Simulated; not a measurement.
## How much do the gradients of KMg₃AlSi₃O₁₀F₂ depend on the method?

Cell: a Materials Project structure (computed, not necessarily an observed phase), taken as it stands.

```yaml
crystal:
  lattice:
    - [5.29451, 0.00000, 0.00000]
    - [2.64425, 4.58773, 0.00000]
    - [0.84892, 1.55219, 10.00175]
  atoms:
    - { symbol: K, position: [0.00126, 0.50604, 0.98001] }
    - { symbol: Mg, position: [0.66030, 0.66698, 0.50603] }
    - { symbol: Mg, position: [0.33644, 0.32707, 0.50527] }
    - { symbol: Mg, position: [0.00086, 0.00229, 0.50504] }
    - { symbol: Al, position: [0.33362, 0.90835, 0.77506] }
    - { symbol: Si, position: [0.66726, 0.24000, 0.77909] }
    - { symbol: Si, position: [0.66824, 0.09012, 0.22776] }
    - { symbol: Si, position: [0.33417, 0.75503, 0.22792] }
    - { symbol: O, position: [0.98817, 0.99131, 0.83441] }
    - { symbol: O, position: [0.00075, 0.94916, 0.16889] }
    - { symbol: O, position: [0.33282, 0.96719, 0.60036] }
    - { symbol: O, position: [0.66631, 0.29552, 0.61266] }
    - { symbol: O, position: [0.66984, 0.03912, 0.38852] }
    - { symbol: O, position: [0.33369, 0.69883, 0.38863] }
    - { symbol: O, position: [0.43728, 0.13120, 0.83452] }
    - { symbol: O, position: [0.57753, 0.54226, 0.83389] }
    - { symbol: O, position: [0.50673, 0.93585, 0.17065] }
    - { symbol: O, position: [0.49396, 0.44286, 0.16828] }
    - { symbol: F, position: [0.00038, 0.63596, 0.59419] }
    - { symbol: F, position: [0.99040, 0.37487, 0.39882] }
```

Atom numbers follow the list; atoms alike are taken as one site, whose name carries the number of the first.

First run. Method: Kohn–Sham DFT, PBE, plane waves and PAW, scalar-relativistic, 420 eV cutoff, Γ-centred 5×5×3 k-points, Fermi–Dirac smearing 0.02 eV.

| site | atom | V_zz (10²¹ V/m²) | η |
| --- | --- | --- | --- |
| K | 1 | 0.86 | 0.07 |
| Mg2 | 2 | -1.07 | 0.88 |
| Mg3 | 3 | -1.25 | 0.76 |
| Mg4 | 4 | -1.27 | 0.95 |
| Si6 | 6 | 1.49 | 0.00 |
| Si8 | 8 | -1.19 | 0.07 |
| O10 | 10 | 9.17 | 0.13 |
| O11 | 11 | 1.52 | 0.04 |
| O12 | 12 | 5.11 | 0.02 |
| O16 | 16 | 5.59 | 0.33 |
| O17 | 17 | 9.24 | 0.13 |
| O18 | 18 | 9.14 | 0.13 |
| F19 | 19 | -2.54 | 0.05 |
| F20 | 20 | -1.71 | 0.20 |

Second run. The same atoms and settings, except that the gradients are read without the response of the frozen cores to their surroundings (frozen_core: stored), which the first run includes.

(1) What does the second run give?

Results:

(1) 

| site | atom | V_zz | η | change of V_zz |
| --- | --- | --- | --- | --- |
| K | 1 | 0.83 | 0.07 | -0.03 |
| Mg2 | 2 | -1.10 | 0.89 | -0.03 |
| Mg3 | 3 | -1.28 | 0.77 | -0.03 |
| Mg4 | 4 | -1.30 | 0.95 | -0.03 |
| Si6 | 6 | 1.41 | 0.00 | -0.08 |
| Si8 | 8 | -1.17 | 0.07 | +0.02 |
| O10 | 10 | 9.45 | 0.13 | +0.28 |
| O11 | 11 | 1.58 | 0.04 | +0.06 |
| O12 | 12 | 5.27 | 0.02 | +0.16 |
| O16 | 16 | 5.78 | 0.33 | +0.19 |
| O17 | 17 | 9.53 | 0.13 | +0.29 |
| O18 | 18 | 9.43 | 0.13 | +0.29 |
| F19 | 19 | -2.59 | 0.05 | -0.05 |
| F20 | 20 | -1.75 | 0.20 | -0.04 |

The largest change of V_zz is on O17, from 9.24 to 9.53. In per cent, |V_zz| changes by -3 on K, +2 on Mg, -5 to -2 on Si, +3 to +4 on O, +2 on F (all sites that start above 0.5). The table leaves out 6 of the 20 sites, with |V_zz| up to 5.77; their tensors move by 0.20 at most along any direction. The statements above cover all sites.

At this cell the principal stresses reach 5 GPa in size with PBE, which can matter for small gradients. The largest force is 0.4 eV/Å, so the atoms aren't at the calculated equilibrium and relaxing them would move these values.

Cost: two timed runs behind this (inputs of 20 atoms) took 54 s of wall time each, on one thread of Intel Xeon 6975P-C (Granite Rapids). Launch command: `dft run input.yaml --threads 1 --pin off --max-ram 2560MiB --backend cpu --events-out ev --progress --plain --runs-dir out`. The hosts were shared, so the times are rough. The program was a development build.
